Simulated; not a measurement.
FeAgO2 (R-3m)

Computed with an electronic-structure code (plane waves, PAW): PBEsol+U, U_eff = 3.0 eV (Dudarev form) on Fe d, fully localised double counting, collinear spin, scalar-relativistic, 420 eV, PAW set soft_2 (made for PBE), 7×7×7 mesh, Gaussian smearing of 0.05 eV.

```yaml
crystal:
  lattice:
    - [1.51955, -0.87731, 12.39334]
    - [-1.51955, -0.87731, 12.39334]
    - [0.00000, -3.50925, 12.39334]
  atoms:
    - { symbol: Fe, position: [0.50000, 0.50000, 0.75000] }
    - { symbol: Ag, position: [0.00000, 0.00000, 0.00000] }
    - { symbol: O, position: [0.11120, 0.11120, 0.94440] }
    - { symbol: O, position: [0.88880, 0.88880, 0.55560] }
    - { symbol: Fe, position: [0.50000, 0.50000, 0.25000] }
    - { symbol: Ag, position: [0.00000, 0.00000, 0.50000] }
    - { symbol: O, position: [0.11120, 0.11120, 0.44440] }
    - { symbol: O, position: [0.88880, 0.88880, 0.05560] }
```

The structure is that of a cell as deposited in COD, unrelaxed. The cell shown is twice the primitive one, so that more magnetic patterns fit.

Cell and atoms stay fixed. Atoms count from 1 in the text and from 0 in parts of the program's output.

Two runs on this cell converged from different starts. The ends of their outputs, energies left out (λ are the eigenvalues of a shell's occupation matrix):

Run A:

```
Magnetization: 6.0000 μB (50.0000 up, 44.0000 down)
Absolute magnetization: 6.8721 μB (∫|ρ↑−ρ↓|, with the PAW one-centre terms)
Per-site moments (μB) at R_I (Å): [(2.88046, 0.83951), (-0.04934, 0.85272), (-0.07507, 0.83951), (-0.07507, 0.83951), (2.88046, 0.83951), (-0.04934, 0.85272), (-0.07507, 0.83951), (-0.07507, 0.83951)]
--- Magnetisation constraints (ε_frz = 1.0e-4 eV) ---
  site  kind          target   achieved (μB)  |Δ|max (μB)  g (eV/μB)  λ_eff  esc  ok  flags
  cell  total_moment  +5.0000  +6.0000        1.00e0       +0.00e0    0.000  0    —   released
Entropy (-TS):   -0.003237 eV (-0.405 meV/atom)
Fermi energy:    11.517019 eV
--- Forces (eV/Å), atoms counted from 1 ---
  atom   1  Fe     0.00000000     0.00000000     0.00000000
  atom   2  Ag     0.00000000     0.00000000     0.00000000
  atom   3  O      0.00000000     0.00000000     0.46214955
  atom   4  O      0.00000000     0.00000000    -0.46214955
  atom   5  Fe     0.00000000     0.00000000     0.00000000
  atom   6  Ag     0.00000000     0.00000000     0.00000000
  atom   7  O      0.00000000     0.00000000     0.46214955
  atom   8  O      0.00000000     0.00000000    -0.46214955
--- Stress (GPa, compression-positive) ---
       -5.808311       0.000000       0.000000
        0.000000      -5.808311       0.000000
        0.000000       0.000000      -7.101542
  P = ⅓ Tr σ = -6.2394 GPa (-62.394 kbar)
--- Löwdin populations: 8 sites ---
  site symbol       q [e]    m [muB]
     0     Fe     14.7298     3.1073
     1     Ag     18.4375    -0.0289
     2      O      6.8179    -0.0533
     3      O      6.8179    -0.0533
     4     Fe     14.7298     3.1073
     5     Ag     18.4375    -0.0289
     6      O      6.8179    -0.0533
     7      O      6.8179    -0.0533
--- Occupation matrices: 2 shells (run DFT+U table (all-electron-ortho-atomic); ε = 5.83e-3) ---
  Fe0 d_3D up     Tr n = 4.6412  λ = 0.829 0.829 0.993 0.995 0.995
  Fe0 d_3D dn     Tr n = 1.5274  λ = 0.064 0.064 0.211 0.211 0.977
  Fe4 d_3D up     Tr n = 4.6412  λ = 0.829 0.829 0.993 0.995 0.995
  Fe4 d_3D dn     Tr n = 1.5274  λ = 0.064 0.064 0.211 0.211 0.977
```

Run B:

```
Magnetization: 0.0000 μB (47.0000 up, 47.0000 down)
Absolute magnetization: 9.7972 μB (∫|ρ↑−ρ↓|, with the PAW one-centre terms)
Per-site moments (μB) at R_I (Å): [(3.89371, 0.83951), (0.00000, 0.85272), (-0.29430, 0.83951), (-0.29430, 0.83951), (-3.89371, 0.83951), (0.00000, 0.85272), (0.29430, 0.83951), (0.29430, 0.83951)]
--- Magnetisation constraints (ε_frz = 1.0e-4 eV) ---
  site  kind      target   achieved (μB)  |Δ|max (μB)  g (eV/μB)  λ_eff  esc  ok  flags
  0     per_site  +3.9000  +3.8937        6.29e-3       0.00e0    0.000  0    —   released
  4     per_site  -3.9000  -3.8937        6.29e-3      +0.00e0    0.000  0    —   released
Fermi energy:    11.938599 eV
--- Forces (eV/Å), atoms counted from 1 ---
  atom   1  Fe     0.00000000     0.00000000     0.00000000
  atom   2  Ag     0.00000000     0.00000000    -0.00000022
  atom   3  O      0.00000000     0.00000000    -0.08543917
  atom   4  O      0.00000000     0.00000000     0.08543917
  atom   5  Fe     0.00000000     0.00000000     0.00000000
  atom   6  Ag     0.00000000     0.00000000     0.00000022
  atom   7  O      0.00000000     0.00000000    -0.08544037
  atom   8  O      0.00000000     0.00000000     0.08544037
--- Stress (GPa, compression-positive) ---
       -0.678211       0.000000       0.000000
        0.000000      -0.678211       0.000000
        0.000000       0.000000      -0.989784
  P = ⅓ Tr σ = -0.7821 GPa (-7.821 kbar)
--- Löwdin populations: 8 sites ---
  site symbol       q [e]    m [muB]
     0     Fe     14.4288     4.0551
     1     Ag     18.4572     0.0000
     2      O      6.9424    -0.4068
     3      O      6.9424    -0.4068
     4     Fe     14.4288    -4.0551
     5     Ag     18.4572     0.0000
     6      O      6.9424     0.4068
     7      O      6.9424     0.4068
--- Occupation matrices: 2 shells (run DFT+U table (all-electron-ortho-atomic); ε = 8.80e-4) ---
  Fe0 d_3D up     Tr n = 4.9776  λ = 0.992 0.992 0.997 0.998 0.998
  Fe0 d_3D dn     Tr n = 0.8731  λ = 0.076 0.099 0.099 0.300 0.300
  Fe4 d_3D up     Tr n = 0.8731  λ = 0.076 0.099 0.099 0.300 0.300
  Fe4 d_3D dn     Tr n = 4.9776  λ = 0.992 0.992 0.997 0.998 0.998
```

Which run lies higher in energy, by how much, and why?

Run A, by 120.0 meV/atom. Run A has no gap on the mesh (a metal), yet a whole-number cell moment of 6 μB, as a half-metal would have; run B has 5 d electrons in filled orbitals, 5 of them unpaired, the high-spin filling, a gap of 1.03 eV. Run A kept 24 symmetry operations, run B 12. The shells hold 6.17 electrons in run A and 5.85 in run B. They differ in magnetic order (signs of the magnetic ions' moments, up to an overall flip, +− in run B, ++ in run A) and in their orbitals (elements of the occupation matrices differ by up to 0.90). A third run (ferromagnetic start, free, symmetry kept, no search) has the order of run A and the orbitals of run B (matrices equal within 0.01); it lies 2.5 meV/atom higher than run B, and run A lies 117.5 meV/atom higher than it. So of the 120.0 meV/atom the spin state and orbitals give 117.5 and the order of the moments 2.5: the difference is almost all the shell's spin state. With J = 0 the Hubbard energy is (U/2) Σ λ(1 − λ), a penalty on fractional natural occupations. The sums Σ λ(1 − λ) over the cell's shells are 1.38 for run B and 1.55 for run A, which at U/2 = 1.50 eV give 2.07 and 2.33 eV per cell. Of the difference of 0.96 eV per cell, the Hubbard term gives 0.26 eV and all other terms 0.70 eV. The other terms are taken on each state's own density, so they aren't the result of a run without U.

Run A started from: total moment held at first, then free, 5.00 μB per cell, moments Fe1 2.50; Fe5 2.50 μB. Run B started from: antiferromagnetic site moments held at Fe1 3.90; Fe5 -3.90 μB at first, then free, moments Fe1 3.90; Fe5 -3.90 μB, occupations held for 8 iterations. At this level the cell was started in 18 ways, of which 2 didn't converge. Run B holds the lowest state found for this cell, which doesn't make it the ground state. For metallic states the mesh is coarse, so energy differences carry some meV/atom. Spin–orbit coupling is left out. U wasn't fitted or computed for this material, so the results show what this U gives and needn't match the real solid. Gaps are Kohn–Sham gaps over the k-mesh alone and may be smaller between its points.

Run times: 16 timed runs behind this (inputs of 8 atoms) needed 6.3 to 38 s of wall time each (median 16 s), on 4 threads of Arm Neoverse V2. Launch command: `dft run input.yaml --threads 4 --pin off --max-ram 6144MiB --backend cpu --events-out ev --progress --plain --runs-dir out`. The hosts were shared with other jobs. The program was a development build.
